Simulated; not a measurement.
Runs of the program on Ta. It takes space group Im-3m (No. 229, cubic). The conventional cell has a = 3.303 Å, b = 3.303 Å, c = 3.303 Å, α = 90.00°, β = 90.00°, γ = 90.00°. Ta (site symmetry m-3m) has 8 Ta at 2.86 Å as nearest neighbours.

| task | level | cell | cutoff (eV) | pressure (GPa) | relaxed volume (Å³/atom) |
| --- | --- | --- | --- | --- | --- |
| band structure | r2SCAN | as given | 262 | -0.1 | - |
| relaxation of cell and atoms | PBEsol+D4 | relaxed | - | 0.0 | (a) |
| relaxation of cell and atoms | LDA | relaxed | - | 0.0 | 17.20 |
| band structure | revPBE | as given | 262 | (b) | - |
| relaxation of cell and atoms | RPBE+D4 | relaxed | - | 0.0 | 18.14 |

Alike in all rows: potentials or basis all-electron LAPW, scalar-relativistic; no spin polarisation; k mesh 11 × 11 × 11; smearing fermi-dirac 0.05 eV; basis error allowed 0.001 eV/atom.

Estimate the missing entries.

(a) 17.48; (b) 5.1.

The runs don't all hold the same shells in valence.

Runs at the PBE level aren't shown here.

Cost: 5 timed runs behind this needed 23 to 67 s of wall time each (median 50 s), on one thread of Intel Xeon at 2.5 GHz (Skylake/Cascade Lake). The hosts were shared with other jobs. The program was a development build.
